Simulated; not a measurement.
# LaTe (I4/mmm): notebook

The runs below take LaTe through single point, with PBE.

All numbers are computed with an electronic-structure code; they aren't measurements. Logs are shortened: lines on timing, memory, paths and dates and some standing lists are left out, and cuts for length are marked.

### Step 1. The cell of the first run

It takes space group I4/mmm (No. 139, tetragonal). The conventional cell has a = 4.369 Å, b = 4.369 Å, c = 6.436 Å, α = 90.00°, β = 90.00°, γ = 90.00°. La (site symmetry 4/mmm) has 6 Te at 3.09 to 3.22 Å as nearest neighbours. Around Te (site symmetry 4/mmm) lie 6 La at 3.09 to 3.22 Å.

### Step 2. Single point, PBE (strained by -4 %)

Input file input.yaml:

```yaml
crystal:
  lattice:
    - [0.0, 3.08928, 3.218]
    - [3.08928, 0.0, 3.218]
    - [3.08928, 3.08928, 0.0]
  atoms:
    - { symbol: La, position: [0.0, 0.0, 0.0] }
    - { symbol: Te, position: [0.5, 0.5, 0.5] }
hamiltonian:
  xc: pbe
  pseudopotentials: { kind: paw }
kpoints:
  mp_grid: { grid: [7, 7, 7] }
scf:
  occupations: { method: fermi_dirac, width: 0.05 }
output:
  forces: true
  stress: true
  eigenvalues: true
  write_density: true
  write_potential: true
  elf: true
  volumetric_format: npy
```

Potentials or basis: built-in PAW.

The run is started by

```
$ dft run input.yaml --threads 2 --pin off --max-ram 5632MiB --backend cpu --events-out ev --progress --plain --runs-dir out
```

What it wrote:

```text
Warning: RAYON_NUM_THREADS=2 ignored (pool sized by the plan → 2); use --threads N
Engine: dft, x86_64-unknown-linux-gnu
Pseudopotentials: kind: paw
Pseudopotential: La, paw, valence charge 11, recommended cutoff 420 eV (normal), La.paw
Pseudopotential: Te, paw, valence charge 16, recommended cutoff 420 eV (normal), Te.paw
Functional definition: PBE
  parameter kappa = 0.804
  parameter beta = 0.06672455060314922
  exchange = pbe_x(kappa = kappa, mu = beta*pi^2/3)
  correlation = pbe_c(beta = beta)
Crystal: 2 atoms, lattice volume = 61.423 Å³
Basis set: ecut = 420 eV, 1211 PW (Γ), exchange–correlation on 60×60×60 points (8 copies of the dense FFT grid, shifted against one another)
Bands: 18, of which v1, the nominal top of the filled ones, is band 14 counted from 1 (13 counted from 0)
Symmetry: 16 space group operations
Space group: I4/mmm (ITA 139), of the structure as read, at distance tolerance 3.9e-5 Å
k-points: 40 of 343
Non-local potential: La, projectors of the file, l = 0: 3, l = 1: 2, l = 2: 2, l = 3: 3
Non-local potential: Te, projectors of the file, l = 0: 2, l = 1: 2, l = 2: 2, l = 3: 2
PAW form: soft (Blöchl's): semilocal exchange-correlation on the pseudo side does not see the compensation charge
PAW one-centre angular grid: La, 590 points (default); XC on 64 Gauss nodes
PAW one-centre angular grid: Te, 590 points (default); XC on 64 Gauss nodes
Initial density: superposition of atomic densities (neutral atoms: chi_scale 0, normalization atom), corrected by the library's trained network
Initial wavefunctions: pseudopotential atomic-orbital guess
Functional: x = pbe(κ = 0.804, μ = 0.2195149727645171), c = pbe(β = 0.06672455060314922)
SCF iter   1: F=—  HF=-13233.051013 eV  |F-HF|=—  |Δ(HF+E_count)|=         —  Δρ=1.51e-3  dr2=1.48e-3  ethr=1.77e-3  ⟨swp⟩=5.8  Hψ=3328  notcnv=0
preconditioner: auto → Kerker (q_TF=auto, 2.379 Å⁻¹)  [metal: Δε(μ)=0.107 eV  Ē_g=11.260 eV  σ=0.050 eV  W_gap=0.43  n_scr=14 (ndim 8)  ℏωp=18.4 eV  f_vac=0.000  D(μ)=1.43/eV (n_scr^D=14)]
SCF iter   2: F=—  HF=-13233.049360 eV  |F-HF|=—  |Δ(HF+E_count)|=   1.65e-3  Δρ=7.20e-4  dr2=4.42e-4  ethr=5.47e-6  ⟨swp⟩=2.0  Hψ=1759  notcnv=0
SCF iter   3: F=—  HF=-13233.049310 eV  |F-HF|=—  |Δ(HF+E_count)|=   4.96e-5  Δρ=2.83e-4  dr2=7.71e-5  ethr=1.64e-6  ⟨swp⟩=3.0  Hψ=1352  notcnv=0
SCF iter   4: F=—  HF=-13233.049325 eV  |F-HF|=—  |Δ(HF+E_count)|=   1.53e-5  Δρ=1.40e-4  dr2=1.88e-5  ethr=2.85e-7  ⟨swp⟩=2.4  Hψ=1077  notcnv=0
SCF iter   5: F=—  HF=-13233.049328 eV  |F-HF|=—  |Δ(HF+E_count)|=   2.29e-6  Δρ=3.16e-5  dr2=6.13e-7  ethr=6.97e-8  ⟨swp⟩=2.1  Hψ=907  notcnv=0
SCF iter   6: F=-13233.049328 eV  HF=-13233.049328 eV  |F-HF|=1.64e-8  |Δ(HF+E_count)|=   2.92e-7  Δρ=7.98e-6  dr2=4.94e-8  ethr=3.70e-10  ⟨swp⟩=11.1  Hψ=5718  notcnv=0
SCF 1 converged in 6 iterations: F = -13233.049328 eV  dr2 = 4.94e-8
SCF converged after 6 iterations
Free energy (F): -13233.049328 eV
Harris-Foulkes:  -13233.049328 eV  (|F-HF|=1.64e-8)
Internal energy: -13233.037299 eV  (E = F + TS)
E sigma→0 (E₀):  -13233.043314 eV
Entropy (-TS):   -0.012028 eV (-6.014 meV/atom)
Fermi energy:    12.698826 eV
--- Per-component energies (eV) ---
  E_band       = -248.330335
  E_kinetic    = 376.934094
  E_local      = -1536.577332  (includes V_loc(G=0)·N_el)
  E_nonlocal   = -212.806460
  E_hartree    = 912.236074
  E_xc         = -265.708515
  E_vxc        = -254.636547  (∫ρ·V_xc dr)
  E_paw        = -10080.494405  (= ΣΔE_a)
  E_vpaw       = -445.710387  (= ΣTr[D̂ρ^β])
  E_aug_tail   = -0.000178  (compensation charges beyond the density's cutoff)
  E_ewald      = -2426.620577
  E_smearing   = -0.012028  (= −TS)
  E_closure    = 0.000000  (closes the sum)
  Σ components = -13233.049328   (vs F -13233.049328, Δ=0.00e0)
--- Forces (eV/Å), atoms counted from 1 ---
  atom   1  La     0.00000000     0.00000000     0.00000000
  atom   2  Te     0.00000000    -0.00000000    -0.00000000
  max |Σ_I F_I| component: 4.26e-29 eV/Å
--- Stress (GPa, compression-positive) ---
       10.251325       0.000000      -0.000000
        0.000000      10.251325      -0.000000
       -0.000000      -0.000000       2.654474
  P = ⅓ Tr σ = 7.7190 GPa (77.190 kbar)
--- Band table (eV; the first three rows and the last of 40) ---
  k-point 0: bands = ["-24.8095", "-24.8051", "-24.7812", "-24.7812", "-24.7732", "-20.5398", "-4.2437", "-4.2437", "-4.2079", "0.1461", "10.2685", "10.4403", "10.4403", "12.3877", "12.7189", "12.7189", "13.1719", "13.4754"]
  k-point 1: bands = ["-24.8095", "-24.8052", "-24.7811", "-24.7811", "-24.7730", "-20.5332", "-4.3865", "-4.2417", "-4.2220", "0.4147", "9.5057", "9.8252", "9.8985", "12.6096", "12.8423", "12.9657", "13.7128", "13.9284"]
  k-point 2: bands = ["-24.8095", "-24.8055", "-24.7810", "-24.7808", "-24.7726", "-20.5183", "-4.6824", "-4.2371", "-4.2366", "1.0104", "8.1798", "9.0685", "9.1018", "12.9160", "13.4415", "13.5383", "14.1645", "14.2288"]
  k-point 39: bands = ["-24.8134", "-24.8047", "-24.7800", "-24.7799", "-24.7733", "-20.4909", "-4.5761", "-4.4698", "-4.3624", "0.6593", "8.8821", "9.3675", "9.7488", "11.4785", "14.1291", "14.1394", "14.1949", "14.2173"]
```

Run time: 4.4 s. Hardware: 2 threads of Intel Xeon Platinum 8259CL at 2.50GHz (Skylake/Cascade Lake), shared host; peak memory 0.44 GiB.

What came out:

```
Free energy            : -13233.0493 eV
Pressure               : 7.7 GPa
Band gap on the k mesh : none (metal or under the smearing width)
```

Levels at points of the mesh, in eV from the Fermi level:
```tsv
k point	band 11	band 12	band 13	band 14	band 15	band 16	band 17	band 18
(0.00, 0.00, 0.00)	-2.43	-2.26	-2.26	-0.31	0.02	0.02	0.47	0.78
```

Spin-orbit coupling is left out, which matters for the levels of La, Te.

### Step 3. Single point, PBE (strained by -2 %)

Input file input.yaml:

```yaml
crystal:
  lattice:
    - [0.0, 3.15364, 3.218]
    - [3.15364, 0.0, 3.218]
    - [3.15364, 3.15364, 0.0]
  atoms:
    - { symbol: La, position: [0.0, 0.0, 0.0] }
    - { symbol: Te, position: [0.5, 0.5, 0.5] }
hamiltonian:
  xc: pbe
  pseudopotentials: { kind: paw }
kpoints:
  mp_grid: { grid: [7, 7, 7] }
scf:
  occupations: { method: fermi_dirac, width: 0.05 }
output:
  forces: true
  stress: true
  eigenvalues: true
```

Potentials or basis: built-in PAW.

The run is started by

```
$ dft run input.yaml --threads 2 --pin off --max-ram 5632MiB --backend cpu --events-out ev --progress --plain --runs-dir out
```

Wall time 3.9 s (2 threads of Intel Xeon Platinum 8259CL at 2.50GHz (Skylake/Cascade Lake), shared host); peak memory 0.44 GiB.

Results (log left out):

```yaml
Free_energy: -13233.1727 eV
Pressure: 4.2 GPa
Band_gap_on_the_k_mesh: none (metal or under the smearing width)
```

Stress tensor (GPa, compression positive):
```
5.27 0.00 0.00
0.00 5.27 0.00
0.00 0.00 2.02
```

Levels at points of the mesh, in eV from the Fermi level:
```tsv
k point	band 11	band 12	band 13	band 14	band 15	band 16	band 17	band 18
(0.00, 0.00, 0.00)	-2.41	-2.33	-2.33	-0.19	-0.03	-0.03	0.55	0.67
```

Spin-orbit coupling is left out, which matters for the levels of La, Te.

### Step 4. Single point, PBE (strained by -1 %)

Changes to input.yaml since step 3:

```diff
@@ -2,5 +2,5 @@
   lattice:
-    - [0.0, 3.15364, 3.218]
-    - [3.15364, 0.0, 3.218]
-    - [3.15364, 3.15364, 0.0]
+    - [0.0, 3.18582, 3.218]
+    - [3.18582, 0.0, 3.218]
+    - [3.18582, 3.18582, 0.0]
   atoms:
@@ -19 +19,5 @@
   eigenvalues: true
+  write_density: true
+  write_potential: true
+  elf: true
+  volumetric_format: npy
```

The run is started by

```
$ dft run input.yaml --threads 2 --pin off --max-ram 5632MiB --backend cpu --events-out ev --progress --plain --runs-dir out
```

Run time: 4.6 s. Hardware: 2 threads of Intel Xeon Platinum 8259CL at 2.50GHz (Skylake/Cascade Lake), shared host; peak memory 0.45 GiB.

It converged, with:

| Quantity | Value |
| --- | --- |
| Free energy | -13233.2073 eV |
| Pressure | 2.7 GPa |
| Band gap on the k mesh | none (metal or under the smearing width) |

Stress tensor (GPa, compression positive):
```
3.21 0.00 0.00
0.00 3.21 0.00
0.00 0.00 1.71
```

Levels at points of the mesh, in eV from the Fermi level:
| k point | band 12 | band 13 | band 14 | band 15 | band 16 | band 17 |
| --- | --- | --- | --- | --- | --- | --- |
| (0.00, 0.00, 0.00) | -2.36 | -2.36 | -0.13 | -0.05 | -0.05 | 0.57 |

Spin-orbit coupling is left out, which matters for the levels of La, Te.

### Step 5. Summary

| cell | gap on the mesh (eV) | pressure (GPa) |
| --- | --- | --- |
| strained by -4 % | none | 7.7 |
| strained by -2 % | none | 4.2 |
| strained by -1 % | none | 2.7 |

Alike in all rows: task single point; level PBE; potentials or basis built-in PAW; no spin polarisation; k mesh 7 × 7 × 7; cutoff (eV) 420; smearing fermi-dirac 0.05 eV.

Absolute energies hang on the potentials; compare differences alone.
